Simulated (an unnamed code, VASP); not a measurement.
**InAs in VASP and in the unnamed code**

Contents of INCAR:

```
PREC     = Accurate       # precision mode
ENCUT    = 520            # plane-wave cutoff, eV
EDIFF    = 1E-7           # SCF threshold, eV
ISMEAR   = 0              # smearing method
SIGMA    = 0.012          # smearing width, eV
LREAL    = F              # projectors in reciprocal space
LASPH    = T              # aspherical terms in the spheres
NELM     = 80             # most SCF steps
ALGO     = Normal         # electronic algorithm
ISIF     = 2              # what is computed and relaxed
LWAVE    = F              # write WAVECAR
LCHARG   = F              # write CHGCAR
GGA      = PE             # functional
```

KPOINTS

```
Automatic mesh
0
Gamma
  7 7 4
```

File POSCAR:

```
InAs
1.0
    4.3113997005      0.0000000000      0.0000000000
   -2.1556998503      3.7337816665      0.0000000000
    0.0000000000      0.0000000000      7.0887855800
In As
2 2
Direct
    0.3333333333      0.6666666667      0.0005881400
    0.6666666667      0.3333333333      0.5005881400
    0.3333333333      0.6666666667      0.3749118600
    0.6666666667      0.3333333333      0.8749118600
```

File input.yaml:

```yaml
crystal:
  lattice:
    - [4.3113997005, 0.0, 0.0]
    - [-2.1556998503, 3.7337816665, 0.0]
    - [0.0, 0.0, 7.08878558]
  atoms:
    - { symbol: In, position: [0.3333333333, 0.6666666667, 0.00058814] }
    - { symbol: In, position: [0.6666666667, 0.3333333333, 0.50058814] }
    - { symbol: As, position: [0.3333333333, 0.6666666667, 0.37491186] }
    - { symbol: As, position: [0.6666666667, 0.3333333333, 0.87491186] }
hamiltonian:
  xc: pbe
  pseudopotentials: { kind: paw }
kpoints:
  mp_grid: { grid: [7, 7, 4] }
scf:
  occupations: { method: gaussian, width: 0.012 }
output:
  forces: true
  stress: true
  eigenvalues: true
  write_density: true
  write_potential: true
  elf: true
  volumetric_format: npy
```

Measurements of this composition are mostly on another form, of space group No. 216.

Alike in both runs: task single point; functional PBE; k mesh 7 × 7 × 4; occupations gaussian, width 0.012 eV; no spin polarisation.

|  | VASP | unnamed code |
| --- | --- | --- |
| version | VASP 6.6.1 | unnamed code |
| potentials or method | VASP PAW PBE potentials, release 64 (In_d, As) | unnamed-code PAW |
| plane-wave cutoff (eV) | 520 | 420 |
| valence electrons in the cell | 36 | 56 |

```tsv
	VASP	unnamed code	unnamed code less VASP
gap on the k mesh at the Fermi level (eV)	none	none	-
pressure (GPa)	2.0	2.0	-0.06
rms of the force components (eV/Å)	0.006	0.006	0.0000
```

Atom by atom the forces differ by 0.000 eV/Å (rms over components). A gap of «none» marks a metal or a gap that the smearing closes. With one functional, cell and mesh, what is left measures potentials, basis and numerics. The two sets of potentials don't hold the same shells in valence.

Caveats: this crystal is a semiconductor, whose small gap the functional closes, so the metal is an error of the method.

Cost of the runs:

- unnamed code: 10 s of wall time on 2 threads of an Intel Xeon at 2.5 GHz (Skylake/Cascade Lake), started by `dft run input.yaml --threads 2 --pin off --max-ram 5632MiB --backend cpu --events-out ev --progress --plain --runs-dir out`.

Each run was timed once on a host shared with other jobs, which can slow it. A run may also have computed things that aren't shown. The unnamed code was a development build. These times show the scale of the cost.
